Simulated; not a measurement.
## MgZn$_{2}$: reading a single point

```xyz
12
Lattice="2.5527 4.4215 0.0000 -2.5527 4.4215 0.0000 0.0000 0.0000 8.4067" Properties=species:S:1:pos:R:3 pbc="T T T"
Mg    0.0000    2.9477    0.5617
Mg    0.0000    5.8953    4.7650
Mg    0.0000    2.9477    3.6417
Mg    0.0000    5.8953    7.8451
Zn    0.0000    0.0000    0.0000
Zn    0.0000    0.0000    4.2034
Zn   -1.2517    5.1726    2.1017
Zn    0.0000    1.5023    6.3050
Zn    1.2517    5.1726    2.1017
Zn    1.2517    3.6703    6.3050
Zn    0.0000    7.3407    2.1017
Zn   -1.2517    3.6703    6.3050
```

The numbers come from plane-wave PAW DFT: PBE, no spin polarisation, 420 eV, 8×8×4 Γ-centred k points, fermi-dirac occupations (width 0.1487 eV). Nothing was relaxed.

Task: Metal or insulator?

Result: It is a metal, with about 2.4 states/eV a cell as the mean within 0.25 eV of the Fermi level.

Task: Give the Bader charges.

Result: Bader charges in e: Mg +1.48, Zn -0.82 to -0.72. In the mean Mg gives up most and Zn takes most.

Task: Is it stable against the elements?

Result: -0.12 eV an atom against the elements' usual phases (free molecules for gases, crystals otherwise, with no correction for O₂ or N₂), so it is bound against them; other compounds may still compete. Relaxing would lower it.

Task: What does the stress say?

Result: The pressure is 4.1 GPa (compression positive), so with the atoms held at these fractions the cell would first expand. The principal stresses 3.1, 4.5, 4.5 GPa differ, so its shape would change too.

Task: Describe some of the short contacts.

Result: Zn–Zn at 2.50 Å: least valence density 0.31 e/Å³ and ELF 0.32 there. Mg–Zn at 2.98 Å: least valence density 0.12 e/Å³ and ELF 0.14 there. Mg–Mg at 3.08 Å: least valence density 0.10 e/Å³ and ELF 0.32 there. These are pseudo-fields; inside the PAW spheres they differ from the all-electron ones.

Task: Where is the largest force?

Result: The largest is on Mg1 (and as large on other atoms): 0.14 eV/Å, components (0.00, 0.00, -0.14). It makes 121° with the line to a nearest neighbour, Zn7 at 2.98 Å.

Origin: a database entry at a rescaled volume.

Time and hardware: the run behind this (12 atoms in its input) took 2.1 min on one thread (processor not recorded). The program was a development build.
